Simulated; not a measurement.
The system is MnAu.

```
Au Mn
1.0
     3.18872    0.00000    0.00000
     0.00000    3.18872    0.00000
     0.00000    0.00000    3.30986
Au Mn
1 1
Direct
  0.00000 0.00000 0.00000
  0.50000 0.50000 0.50000
```

The cell comes from a database or a generator and needn't be the stable form of this composition.

Alike in all runs: program unnamed; functional PBEsol; potentials or basis built-in PAW; cutoff 420 eV (not typed: the program's choice for these potentials); k mesh 7 × 7 × 7; occupations fermi-dirac, width 0.05 eV.

The same cell was started in several ways:

```csv
start,free energy over the lowest (meV/atom),net moment (μB),site or absolute moments (μB),gap
"collinear spin, ferromagnetic start of up to 6 μB; fixed moment 6",937.4,6.00,Au +0.60; Mn +4.68,-
"collinear spin, program default start; fixed moment 0",782.3,0.00,-,-
"collinear spin, ferromagnetic start of up to 2 μB; fixed moment 2",524.2,2.00,Au -0.08; Mn +2.16,-
"collinear spin, ferromagnetic start of up to 8 μB; fixed moment 8",4529.1,8.00,Au +1.45; Mn +5.13,-
"collinear spin, ferromagnetic start of up to 1 μB; fixed moment 1",713.5,1.00,Au -0.04; Mn +1.09,-
"collinear spin, ferromagnetic start of up to 3 μB; fixed moment 3",221.6,3.00,Au -0.06; Mn +3.13,-
"collinear spin, ferromagnetic start of up to 5 μB; fixed moment 5",168.3,5.00,Au +0.29; Mn +4.34,-
"collinear spin, ferromagnetic start of up to 4 μB; fixed moment 4",0.0,4.00,Au +0.07; Mn +3.87,-
```

All polarised runs hold their moment fixed, so the table maps the energy against it. A still lower state may exist.

Caveats: the total moment is fixed, so each spin has its own Fermi level.

Timing: 8 timed runs behind this (PBEsol single point; inputs of 2 atoms) took 2.3 to 5.5 s of wall time each (median 3.8 s), on 2 threads of Arm Neoverse V1. Launch command: `dft run input.yaml --threads 2 --pin off --max-ram 5632MiB --backend cpu --events-out ev --progress --plain --runs-dir out`. The hosts were shared, and the program was a development build.
